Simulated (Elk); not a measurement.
**NaH at several volumes, all electrons**

```
Na H
1.0
     0.00000    2.38642    2.38642
     2.38642    0.00000    2.38642
     2.38642    2.38642    0.00000
Na H
1 1
Direct
  0.00000 0.00000 0.00000
  0.50000 0.50000 0.50000
```

Atom numbers follow the list: Na1, H2.

Structure from Materials Project entry mp-23870 (possibly hypothetical), not relaxed further.

Level of theory: Elk 11.2.3 with local patches, DFT, PBE, all-electron APW+lo, Dirac cores, scalar-relativistic bands.

The runs use a Γ-centred 10×10×10 k mesh, Fermi–Dirac smearing of 0.0136 eV, R·Kmax = 8 on the mean sphere radius, lmax = 10, no spin polarisation; Elk's stock basis has no local orbital for empty d or f shells, so empty levels can lie too high; no run of a second program bears this one out, and levels, gaps and moments can depend on Elk's basis and start.

Sphere radii are held at Na 2.20, H 1.40 bohr in all runs.

```
             run  gap on the k mesh (eV)  sphere charge Na1 (e)  sphere charge H2 (e)
V/V(cell) = 0.97                       ?                 10.068                 0.758
   V/V(cell) = 1                    3.84                 10.061                 0.752
V/V(cell) = 1.03                    3.79                 10.055                 0.746
```

**Question.** What belongs in the row "V/V(cell) = 0.97", column "gap on the k mesh (eV)"?

**Answer.** 3.90.

Time and hardware: 3 timed runs behind this (inputs of 2 atoms) took 32 to 44 s of wall time each, on one thread (processor not recorded). Launch command of the longest: `OMP_NUM_THREADS=1 elk`.
